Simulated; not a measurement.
Computed properties of CaPb₃

```yaml
crystal:
  lattice:
    - [4.89100, 0.00000, 0.00000]
    - [0.00000, 4.89100, 0.00000]
    - [0.00000, 0.00000, 4.89100]
  atoms:
    - { symbol: Ca, position: [0.00000, 0.00000, 0.00000] }
    - { symbol: Pb, position: [0.00000, 0.50000, 0.50000] }
    - { symbol: Pb, position: [0.50000, 0.00000, 0.50000] }
    - { symbol: Pb, position: [0.50000, 0.50000, 0.00000] }
```

Atom numbers follow the list: Ca1, Pb2, Pb3, Pb4.

The conventional cell has a = 4.891 Å, b = 4.891 Å, c = 4.891 Å, α = 90.00°, β = 90.00°, γ = 90.00°. Ca (atom 1) has 12 Pb at 3.46 Å as nearest neighbours. Pb (atom 2) is surrounded by 4 Ca at 3.46 Å and 8 Pb at 3.46 Å.

The cell is COD entry 5910096, as deposited and not checked against the literature; nothing was relaxed. It is an old determination, and later ones may differ.

Spin–orbit coupling is left out, though it moves levels of the heavy atoms by tenths of an eV or more.

Levels of theory: DFT, LDA, all-electron LAPW, scalar-relativistic; DFT, LDA, PAW with the program's default frozen-core files, scalar-relativistic.

For LAPW: a Γ-centred 7×7×7 k mesh, Fermi–Dirac smearing of 0.03 eV, basis error target 1 meV/atom, no spin polarisation. PAW takes a cutoff of 420 eV at this cell (files made with PBE, cores remade for this functional). The runs share mesh, smearing and spin set-up. Values come from LAPW unless marked.

```json
{
  "Löwdin charges (with 0.35 e of the cell spilling out of the atomic basis, so their sizes and signs hang on that basis)": "Ca1 1.65, Pb2 -0.43 e",
  "Volume per atom": "29.25 Å³"
}
```

Task: Bader charges (from the PAW run): what does the calculation give?

Result: Ca1 +1.21, Pb2 -0.40 e.

Task: Give the computed value. Band gap.

Result: none: bands cross the Fermi level, a metal.

Task: Pressure at this cell: what does the calculation give?

Result: -2.37 GPa.

Task: Predict this quantity. Density of states at the Fermi level (0.2 eV bin).

Result: 1.28 states/eV per cell.

Of two timed runs behind this (inputs of 4 atoms), the shorter needed 21 s of wall time and the longer 70 s, on one thread of Intel Xeon Platinum 8488C (Sapphire Rapids). Launch command: `dft run input.yaml --threads 1 --pin off --max-ram 4096MiB --backend cpu --events-out ev --progress --plain --runs-dir out`. The hosts were shared, and the program was a development build.
